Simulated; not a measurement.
## TiSi (Cmmm), a vibration from a frozen displacement

Theory: DFT PBEsol, scalar-relativistic, plane waves, PAW. Cutoff 420 eV, Γ-centred 22×22×16 k-points, Gaussian smearing of 0.15 eV. No spin polarisation. Energies are free energies at this smearing, counted from the undisturbed cell; pressure is positive in compression.

The undisturbed cell (relaxed at this level; it needn't be the usual structure):

```
Ti Si
1.0
     1.80267   -2.06629    0.00000
     1.80267    2.06629    0.00000
     0.00000    0.00000    3.79270
Ti Si
1 1
Direct
  0.50000 0.50000 0.00000
  0.00000 0.00000 0.50000
```

Every Si atom is moved by x along the Cartesian unit vector (0.707, -0.707, 0.000); the cell and all other atoms stay fixed. The cell's volume is 28.25 Å³; the moved atoms weigh 28.085 u together and the others 47.867 u.

| x (Å) | ΔE (meV/cell) | total force on the moved atoms along the move (eV/Å) | pressure (GPa) |
| --- | --- | --- | --- |
| -0.1000 | 18.92 | 0.3787 | 0.4092 |
| -0.0500 | 4.73 | 0.1892 | 0.1208 |
| 0.0000 | 0.00 | 0.0000 | 0.0245 |
| 0.0250 | 1.18 | -0.0946 | 0.0486 |
| 0.0750 | 10.64 | -0.2839 | 0.2411 |

Question: What frequency belongs to this motion?

Answer: The force constant is k = −dF/dx = 3.784 eV/Å², from the parabola through x = -0.0500, 0 and 0.0250. In every cell the moved atoms swing against the rest, so the mass is μ = m₁m₂/(m₁ + m₂) = 17.700 u, and ν̃ = 521.5 cm⁻¹ × √(|k|/μ) = 241 cm⁻¹. The pattern needn't be a normal mode: ν̃² is then a weighted mean of the squared nonzero frequencies at the zone centre of this cell, so it lies between the lowest and the highest of them.

Question: How far does the harmonic law reach?

Answer: At x = -0.100 Å, kx²/2 = 18.92 meV against the computed 18.92 meV (+0.0 %): the well is still close to harmonic there.

In a metal these slopes depend on the k mesh and the smearing.

Cost: 5 runs of about 4.7 core-minutes in all, on AMD EPYC 7R43 (Zen 3) (shared hosts).